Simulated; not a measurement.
## GaPt₃: what symmetry allows forces and stress to be

```
Ga Pt
1.0
     4.27561    0.01576    0.00000
     0.01576    3.84759    0.00000
     0.00000    0.00000    3.99988
Ga Pt
1 3
Direct
  0.00000 0.00000 0.00309
  0.00000 0.50000 0.52207
  0.50000 0.50000 0.97939
  0.50000 0.00000 0.49545
```

Theory: DFT PBEsol, scalar-relativistic, plane waves, PAW.

Plane waves to 420 eV, a k mesh through Γ of 8×10×10 on the computed 4-atom cell and Gaussian smearing (0.10 eV); no spin polarisation.

This distorted cell has space group P2, with 2 operations.

Q: Without a calculation: in which directions can each atom feel a force?

A: A force must be left unchanged by every operation that keeps its atom in place, so it lies in the space that those operations leave fixed. Atoms that the group maps onto each other feel forces of one size.
| atom | site symmetry | operations at the site | equivalent to atom | allowed force (Cartesian) |
| --- | --- | --- | --- | --- |
| Ga1 | 2 | 2 | 1 | along (0.00, 0.00, 1.00) |
| Pt2 | 2 | 2 | 2 | along (0.00, 0.00, 1.00) |
| Pt3 | 2 | 2 | 3 | along (0.00, 0.00, 1.00) |
| Pt4 | 2 | 2 | 4 | along (0.00, 0.00, 1.00) |

That leaves 4 independent force components of 12, tied by 1 condition that the forces sum to zero, so 3 remain. A relaxation in this cell that keeps the symmetry moves the atoms in these directions alone.

Q: And the stress tensor?

A: It must be invariant under the point group, which leaves 4 independent components: yz, xz vanish.

Q: Do the computed values obey this?

A: Yes. Forces (eV/Å):
```
Ga1  0.000  0.000  0.160
Pt2  0.000  0.000 -0.451
Pt3  0.000  0.000  0.885
Pt4  0.000  0.000 -0.594
```

Stress (GPa, compression positive, xx yy zz yz xz xy): -24.09 -15.20 -16.87 0.00 0.00 -0.34. The program imposes the same operations on density, forces and stress, so this confirms the analysis and is no independent test of the calculation.

Spin–orbit coupling is left out, which can shift energies with elements as heavy as these.

Time and hardware: the PBEsol single point behind this (4 atoms in its input) needed 25 s on one thread (processor not recorded). The program was a development build.
